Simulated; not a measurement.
Runs of the program on LaS. The structure is cubic, space group Fm-3m (No. 225). Conventional cell: a = 5.854 Å, b = 5.854 Å, c = 5.854 Å, α = 90.00°, β = 90.00°, γ = 90.00°. Around La (site symmetry m-3m) lie 6 S at 2.93 Å. S (site symmetry m-3m) is surrounded by 6 La at 2.93 Å.

```tsv
task	level	potentials or basis	spin	U	k mesh	gap on the mesh (eV)	pressure (GPa)
density of states	PBEsol+U	all-electron LAPW, scalar-relativistic	off	La f U = 6 eV	8 × 8 × 8	none	(a)
density of states	PBEsol+U	all-electron LAPW, scalar-relativistic	off	La f U = 4 eV	8 × 8 × 8	none	-1.0
density of states	PBEsol+U	all-electron LAPW, scalar-relativistic	off	La f U = 2 eV	8 × 8 × 8	none	(b)
band structure	LDA	all-electron LAPW, relativistic spinors	SOC, no magnetisation	-	6 × 6 × 6	-	-3.9
density of states	PBEsol+U	all-electron LAPW, scalar-relativistic	off	La f U = 8 eV	8 × 8 × 8	none	0.1
```

Alike in all rows: cell as given; cutoff (eV) 168; smearing fermi-dirac 0.05 eV; basis error allowed 0.001 eV/atom.

Q: Fill in the values left out.

A: (a) -0.4; (b) -1.6.

Caveats: U is the effective U less J, on atomic orbitals that reach past the spheres (some runs); U without spin polarisation on a metal has little footing (some runs); the k mesh is thin for a metal, which can move the energy by tens of meV per atom (some runs).

A k mesh can miss the band edges, and rows without SOC leave out spin-orbit coupling on La.

A gap of «none» marks a metal or a gap under the smearing width.

Runs at the PBE level aren't shown here.

Cost: 5 timed runs behind this (inputs of 2 atoms) took 4.8 to 31 s of wall time each (median 6.4 s), on 2 threads of Arm Neoverse V1. Of these: LDA band structure with spin-orbit coupling, 31 s. Launch command: `dft run input.yaml --threads 2 --pin off --max-ram 6144MiB --backend cpu --events-out ev --progress --plain --runs-dir out`. The hosts were shared, so the times are rough. The program was a development build.
